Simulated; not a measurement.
# Os: changes ranked by their effect on the pressure

```
CELL_PARAMETERS angstrom
2.73410 0.00000 0.00000
-1.36705 2.36780 0.00000
0.00000 0.00000 4.31970
ATOMIC_POSITIONS crystal
Os 0.33333 0.66667 0.25000
Os 0.66667 0.33333 0.75000
```

Atoms are numbered in the order listed.

The geometry is COD entry 9017843, unchecked; take it as a test cell.

Method: DFT, PBE, all-electron LAPW, scalar-relativistic.

The runs use a Γ-centred 15×15×9 k mesh, Fermi–Dirac smearing of 0.05 eV, basis error target 0.5 meV/atom, no spin polarisation.

Spin–orbit coupling is off unless a change turns it on.

In this reference run the pressure is 8.6 GPa (positive in compression). Each change below is made alone, on the same k mesh, with fractional coordinates held unless an atom is moved; x, y and z are the Cartesian axes.

Task: One change shifts the pressure by -0.2 GPa. Which?
A. volume scaled by 1.02
B. volume scaled by 0.975
C. functional r2scan
D. functional lda
E. volume scaled by 1.025
F. z strained by +1.5 % at fixed volume

Result: F. The others give: functional lda, -17.4 GPa; functional r2scan, -7.7 GPa; volume scaled by 1.025, -10.2 GPa; volume scaled by 0.975, +11.8 GPa; volume scaled by 1.02, -8.3 GPa.

Run times: 7 timed runs behind this (inputs of 2 atoms) needed 56 to 72 s of wall time each (median 66 s), on one thread of Arm Neoverse V2 (where recorded). Some hosts were shared, and the program was a development build.
